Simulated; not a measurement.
Input and command of a calculation (plane waves; scalar-relativistic PAW potentials unless the input names others):

```yaml
crystal:
  lattice:
    - [3.6981956697, 0.0, 0.0]
    - [-1.8490978348, 3.2027313981, 0.0]
    - [0.0, 0.0, 5.113458]
  atoms:
    - { symbol: C, position: [0.0, 0.0, 0.39928] }
    - { symbol: Au, position: [0.0, 0.0, 0.019144] }
    - { symbol: "N", position: [0.0, 0.0, 0.627577] }
basis:
  ecutwfc: "120 eV"
kpoints:
  mp_grid: { grid: [9, 9, 6] }
hamiltonian:
  xc: pbe
  dispersion: d3bj
scf:
  occupations: { method: gaussian, width: 0.05 }
  max_iter: 100
output:
  forces: true
  eigenvalues: true
  stress: true
```

```bash
dft run input.yaml --threads 1 --pin off --max-ram 1228MiB --backend cpu --events-out ev --progress --plain --runs-dir out
```

Abridged log:
```
Basis set: ecut = 120 eV, 183 PW (Γ), exchange–correlation on 30×30×40 points (8 copies of the dense FFT grid, shifted against one another)
Bands: 18, of which v1, the nominal top of the filled ones, is band 14 counted from 1 (13 counted from 0)
Symmetry: 12 space group operations
k-points: 48 of 486 (time reversal used)
SCF iter   1: F=—  HF=-13676.177417 eV  |F-HF|=—  |Δ(HF+E_count)|=         —  Δρ=4.25e-1  dr2=1.01e2  ethr=1.77e-3  ⟨swp⟩=4.2  Hψ=3503  notcnv=0
SCF iter   2: F=—  HF=-13634.346249 eV  |F-HF|=—  |Δ(HF+E_count)|=    4.18e1  Δρ=1.40e-1  dr2=1.26e1  ethr=1.77e-3  ⟨swp⟩=3.6  Hψ=2894  notcnv=0
SCF iter   3: F=—  HF=-13629.113810 eV  |F-HF|=—  |Δ(HF+E_count)|=    5.23e0  Δρ=3.43e-2  dr2=5.88e-1  ethr=1.77e-3  ⟨swp⟩=3.0  Hψ=2265  notcnv=0
SCF iter   4: F=—  HF=-13628.969781 eV  |F-HF|=—  |Δ(HF+E_count)|=   1.44e-1  Δρ=1.25e-2  dr2=8.34e-2  ethr=1.77e-3  ⟨swp⟩=2.8  Hψ=1817  notcnv=0
SCF iter   5: F=—  HF=-13628.948360 eV  |F-HF|=—  |Δ(HF+E_count)|=   2.14e-2  Δρ=3.77e-3  dr2=1.51e-2  ethr=2.98e-4  ⟨swp⟩=2.1  Hψ=1462  notcnv=0
SCF iter   6: F=—  HF=-13628.944447 eV  |F-HF|=—  |Δ(HF+E_count)|=   3.91e-3  Δρ=8.89e-4  dr2=8.31e-4  ethr=5.39e-5  ⟨swp⟩=2.1  Hψ=1210  notcnv=0
SCF iter   7: F=—  HF=-13628.944291 eV  |F-HF|=—  |Δ(HF+E_count)|=   1.56e-4  Δρ=1.68e-4  dr2=3.50e-5  ethr=2.97e-6  ⟨swp⟩=2.1  Hψ=1292  notcnv=0
SCF iter   8: F=—  HF=-13628.942930 eV  |F-HF|=—  |Δ(HF+E_count)|=   1.36e-3  Δρ=6.47e-5  dr2=2.43e-6  ethr=1.25e-7  ⟨swp⟩=2.0  Hψ=1456  notcnv=0
SCF iter   9: F=—  HF=-13628.942930 eV  |F-HF|=—  |Δ(HF+E_count)|=   3.15e-7  Δρ=1.73e-5  dr2=2.65e-7  ethr=8.69e-9  ⟨swp⟩=2.0  Hψ=1329  notcnv=0
SCF iter  10: F=-13628.942930 eV  HF=-13628.942930 eV  |F-HF|=4.84e-10  |Δ(HF+E_count)|=   8.66e-8  Δρ=1.99e-6  dr2=1.62e-9  ethr=3.57e-10  ⟨swp⟩=4.5  Hψ=2969  notcnv=0
SCF 1 converged in 10 iterations: F = -13628.942930 eV  dr2 = 1.62e-9
SCF converged after 10 iterations
Free energy (F): -13628.942930 eV
Harris-Foulkes:  -13628.942930 eV  (|F-HF|=4.84e-10)
Internal energy: -13628.942930 eV  (E = F + TS)
E sigma→0 (E₀):  -13628.942930 eV
Fermi energy:    6.083647 eV
  E_disp       = -0.541053  (pairwise vdW)
--- Forces (eV/Å), atoms counted from 1 ---
  atom   1  C      0.00000000     0.00000000    -8.75624376
  atom   2  Au     0.00000000     0.00000000     0.38354032
  atom   3  N      0.00000000     0.00000000     8.37245895
--- Stress (GPa, compression-positive) ---
      -16.010170       0.000000       0.000000
        0.000000     -16.010170       0.000000
        0.000000       0.000000      12.574069
  P = ⅓ Tr σ = -6.4821 GPa (-64.821 kbar)
```

**Question.** Find the fault.

**Answer.** The fault is a cutoff far too low (basis.ecutwfc: 420 → "120 eV", the first being the value of the sound run). Setting it back cures it. The log, from which this was withheld above, says: «Warning: basis.ecutwfc = 120 eV is below the records' recommended 420 eV, and the density's cutoff is lower with it unless basis.ecutrho_ratio is high enough to keep the records' density cutoff: compare with a run at a higher cutoff» The run converged all the same, with an energy at zero smearing 51.6 eV/atom above the reference's, pressure -6.48 GPa, largest force 8.756 eV/Å, gap on the mesh 2.88 eV, so convergence alone doesn't show that an input is right. A reference run from the same start on usual settings converged with pressure -2.68 GPa, largest force 0.157 eV/Å, gap on the mesh 2.12 eV.

Cost: 3 timed runs behind this (inputs of 3 atoms) needed 0.73 to 2.5 s of wall time each, on one thread (processor not recorded). The program was a development build.
